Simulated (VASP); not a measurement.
# TaS2 (R3m) in VASP: settings compared, part 2 of 2

VASP 6.6.1. The steps go on from the part before.

### Step 5. Electron localisation function, PBE

Contents of INCAR:

```
SYSTEM = TaS2
ALGO = Fast
EDIFF = 1E-7
ENCUT = 520
GGA = PE
ISIF = 2
ISMEAR = 0
LASPH = .True.
LCHARG = .True.
LELF = .True.
LREAL = .False.
LWAVE = .False.
NELM = 100
PREC = Accurate
SIGMA = 0.02
```

Contents of KPOINTS:

```
k-points
0
Gamma
  9 9 9
  0 0 0
```

Contents of POSCAR:

```
TaS2
1.0
    1.6688130158      0.9634896439      6.3284135830
   -1.6688130158      0.9634896439      6.3284135830
    0.0000000000     -1.9269792878      6.3284135830
Ta S
1 2
Direct
    0.1667489900      0.1667489900      0.1667489900
    0.4184459300      0.4184459300      0.4184459300
    0.5818050800      0.5818050800      0.5818050800
```

Potentials or basis: VASP PAW PBE potentials, release 64 (Ta_pv, S).

Started as:

```sh
> cat potpaw_PBE.64/Ta_pv/POTCAR potpaw_PBE.64/S/POTCAR > POTCAR
> mpirun -np 1 vasp_std > vasp.out
```

OUTCAR:

```text
SYSTEM = TaS2
   EDIFF = 1E-7
   ENCUT = 520
   GGA = PE
   ISIF = 2
   ISMEAR = 0
   LASPH = .True.
   LREAL = .False.
   NELM = 100
   PREC = Accurate

 ion  position               nearest neighbor table
   1  0.167  0.167  0.167-   2 2.47   2 2.47   2 2.47   3 2.47   3 2.47   3 2.47
   2  0.418  0.418  0.418-   1 2.47   1 2.47   1 2.47
   3  0.582  0.582  0.582-   1 2.47   1 2.47   1 2.47

  LATTYP: Found a trigonal (rhomboedric) cell.
 ALAT       =     6.6152904436
 COS(alpha) =     0.8727237066

  Lattice vectors:

 A1 = (   1.6688130158,   0.9634896439,   6.3284135830)
 A2 = (  -1.6688130158,   0.9634896439,   6.3284135830)
 A3 = (   0.0000000000,  -1.9269792878,   6.3284135830)

Analysis of symmetry for initial positions (statically):
=====================================================================
 Subroutine PRICEL returns:
 Original cell was already a primitive cell.

 Routine SETGRP: Setting up the symmetry group for a
 trigonal (rhombohedral) supercell.

 Subroutine GETGRP returns: Found  6 space group operations
 (whereof  6 operations were pure point group operations)
 out of a pool of 12 trial point group operations.

The static configuration has the point symmetry C_3v.

Analysis of symmetry for dynamics (positions and initial velocities):
=====================================================================
 Subroutine PRICEL returns:
 Original cell was already a primitive cell.

 Routine SETGRP: Setting up the symmetry group for a
 trigonal (rhombohedral) supercell.

 Subroutine GETGRP returns: Found  6 space group operations
 (whereof  6 operations were pure point group operations)
 out of a pool of 12 trial point group operations.

The dynamic configuration has the point symmetry C_3v.

 Subroutine INISYM returns: Found  6 space group operations
 (whereof  6 operations are pure point group operations),
 and found     1 'primitive' translations

----------------------------------------------------------------------------------------
[... 129 lines left out ...]
  energy-cutoff  :      520.00
  volume of cell :       61.05
 maximum number of plane-waves:      1667
 NGX is ok and might be reduce to    50
   NGX = 25   NGY = 25   NGZ = 25

 number of electron      23.0000001 magnetization

 Free energy of the ion-electron system (eV)
  ---------------------------------------------------
  ext. energy  EPLUGINS =         0.00000000
  ---------------------------------------------------
  free energy    TOTEN  =       -23.21118690 eV

  energy without entropy =      -23.21040272  energy(sigma->0) =      -23.21079481

 E-fermi :   4.1303     XC(G=0): -10.1240

 val. band max:        4.1184260356   @ k =   0.4444   0.2222   0.0000
 cond. band min:       4.1344458154   @ k =  -0.1111   0.3333   0.1111
 fundamental gap:      0.0160197798
 Fermi energy:         4.1303373171

 k-point     1 :       0.0000    0.0000    0.0000
  band No.  band energies     occupation
      1     -30.3471      2.00000
      2     -30.2434      2.00000
      3     -30.2434      2.00000
      4      -9.9599      2.00000
      5      -8.1499      2.00000
      6      -1.8304      2.00000
      7       1.6856      2.00000
      8       1.6856      2.00000
      9       2.8014      2.00000
     10       2.8014      2.00000
     11       3.6603      2.00000
     12       4.9270      0.00000
     13       7.3874      0.00000
     14       7.4465      0.00000
[... 401 lines left out ...]
      2     -30.3101      2.00000
      3     -30.2919      2.00000
      4      -8.2146      2.00000
      5      -7.8566      2.00000
      6      -1.4687      2.00000
      7      -0.2465      2.00000
      8       0.4722      2.00000
      9       1.2974      2.00000
     10       2.4351      2.00000
     11       2.7689      2.00000
     12       3.8936      2.00000
     13       7.6842      0.00000
     14       8.0387      0.00000
     15       8.4635      0.00000

 [... further k-points ...]

------------------------ aborting loop because EDIFF is reached ----------------------------------------

  FORCE on cell =-STRESS in cart. coord.  units (eV):
  Direction    XX          YY          ZZ          XY          YZ          ZX
  --------------------------------------------------------------------------------------
  -------------------------------------------------------------------------------------
  Total        0.2647218      0.2647218      0.9908779      0.0000000      0.0000000      0.0000000
  in kB        6.9470340      6.9470340     26.0033859      0.0000000      0.0000000      0.0000000
  external PRESSURE =      13.2991513 kB  Pullay stress =       0.0000000 kB

 VOLUME and BASIS-vectors are now :
 -----------------------------------------------------------------------------
  energy-cutoff  :      520.00
  volume of cell :       61.05
      direct lattice vectors                 reciprocal lattice vectors
     1.668813016  0.963489644  6.328413583     0.299614154  0.172982312  0.052672495
    -1.668813016  0.963489644  6.328413583    -0.299614154  0.172982312  0.052672495
     0.000000000 -1.926979288  6.328413583     0.000000000 -0.345964625  0.052672495

 POSITION                                       TOTAL-FORCE (eV/Angst)
 -----------------------------------------------------------------------------------
      0.00000      0.00000      3.16577         0.000000      0.000000      0.001582
      0.00000      0.00000      7.94430         0.000000      0.000000     -0.199485
      0.00000      0.00000     11.04571         0.000000      0.000000      0.197903
 -----------------------------------------------------------------------------------
    total drift:                               -0.000000      0.000000     -0.000132

  FREE ENERGIE OF THE ION-ELECTRON SYSTEM (eV)
  ---------------------------------------------------
  free  energy   TOTEN  =       -23.2111869017 eV

  energy  without entropy=      -23.2104027194  energy(sigma->0) =      -23.21079481
```

OSZICAR:

```text
N       E                     dE             d eps       ncg     rms          rms(c)
DAV:   1     0.156224568263E+03    0.15622E+03   -0.12036E+04  2550   0.139E+03
DAV:   2    -0.174400091453E+02   -0.17366E+03   -0.17201E+03  3229   0.324E+02
DAV:   3    -0.246965603388E+02   -0.72566E+01   -0.71924E+01  3404   0.640E+01
DAV:   4    -0.247896383014E+02   -0.93078E-01   -0.92976E-01  3420   0.790E+00
DAV:   5    -0.247916421559E+02   -0.20039E-02   -0.20032E-02  3500   0.108E+00    0.191E+01
RMM:   6    -0.232659349828E+02    0.15257E+01   -0.51006E+00  3144   0.131E+01    0.947E+00
RMM:   7    -0.232074973179E+02    0.58438E-01   -0.11184E+00  3148   0.629E+00    0.436E+00
RMM:   8    -0.232153671106E+02   -0.78698E-02   -0.24266E-01  3239   0.286E+00    0.479E-01
RMM:   9    -0.232126634317E+02    0.27037E-02   -0.54103E-02  3188   0.136E+00    0.408E-01
RMM:  10    -0.232110900443E+02    0.15734E-02   -0.11555E-02  3103   0.768E-01    0.103E-01
RMM:  11    -0.232111463924E+02   -0.56348E-04   -0.23921E-03  3426   0.325E-01    0.621E-02
RMM:  12    -0.232111884470E+02   -0.42055E-04   -0.42481E-04  3516   0.135E-01    0.314E-02
RMM:  13    -0.232111837982E+02    0.46488E-05   -0.10063E-04  3197   0.651E-02    0.143E-02
RMM:  14    -0.232111864833E+02   -0.26851E-05   -0.25163E-05  3673   0.339E-02    0.565E-03
RMM:  15    -0.232111866538E+02   -0.17049E-06   -0.63038E-06  3270   0.188E-02    0.164E-03
RMM:  16    -0.232111868177E+02   -0.16390E-06   -0.14903E-06  3447   0.940E-03    0.248E-03
RMM:  17    -0.232111869017E+02   -0.83977E-07   -0.32945E-07  2360   0.425E-03
   1 F= -.23211187E+02 E0= -.23210795E+02  d E =-.784182E-03
```

Wall time 3.3 min (1 thread of Intel Xeon Platinum 8488C (Sapphire Rapids), shared host); peak memory 0.38 GiB.

Results:

```
Free energy            : -23.2112 eV
Pressure               : 1.3 GPa
Largest force          : 0.199 eV/Å
Band gap on the k mesh : none (metal or under the smearing width)
```

Forces in eV/Å, atoms in the order of the input:
```
Ta   0.000  0.000  0.002
S    0.000  0.000 -0.199
S    0.000  0.000  0.198
```

Stress tensor (GPa, compression positive):
```
0.69 0.00 0.00
0.00 0.69 0.00
0.00 0.00 2.60
```

Levels at points of the mesh, in eV from the Fermi level:
```
           k point  band 9  band 10  band 11  band 12  band 13  band 14
(0.00, 0.00, 0.00)   -1.33    -1.33    -0.47     0.80     3.26     3.32
```

### Step 6. Overview

| task | level | further INCAR settings | gap on the mesh (eV) | pressure (GPa) | largest force (eV/Å) |
| --- | --- | --- | --- | --- | --- |
| atomic charges | PBEsol | ALGO = Normal; EDIFF = 1e-07 | none | -2.7 | 0.06 |
| electron localisation function | PBEsol | ALGO = Fast; EDIFF = 1e-07 | none | -2.7 | 0.06 |
| atomic charges | PBE | ALGO = Normal; EDIFF = 1e-06 | none | 1.3 | 0.20 |
| electron localisation function | PBE | ALGO = Fast; EDIFF = 1e-07 | none | 1.3 | 0.20 |

Alike in all rows: potentials or basis VASP PAW PBE potentials, release 64 (Ta_pv, S); no spin polarisation; cell as given; k mesh 9 × 9 × 9; cutoff (eV) 520; smearing gaussian 0.02 eV.

Every run on the cell as given and a fine mesh finds a metal. The pressure there spans -2.7 GPa (PBEsol) to 1.3 GPa (PBE); a positive pressure means that this level wants a larger cell, a negative one a smaller.

Caveats: the PAW data sets were made with another functional, which shifts forces and pressure a little (some runs).

Total energies depend on the potentials used, so only differences within one code and one set of settings carry meaning.
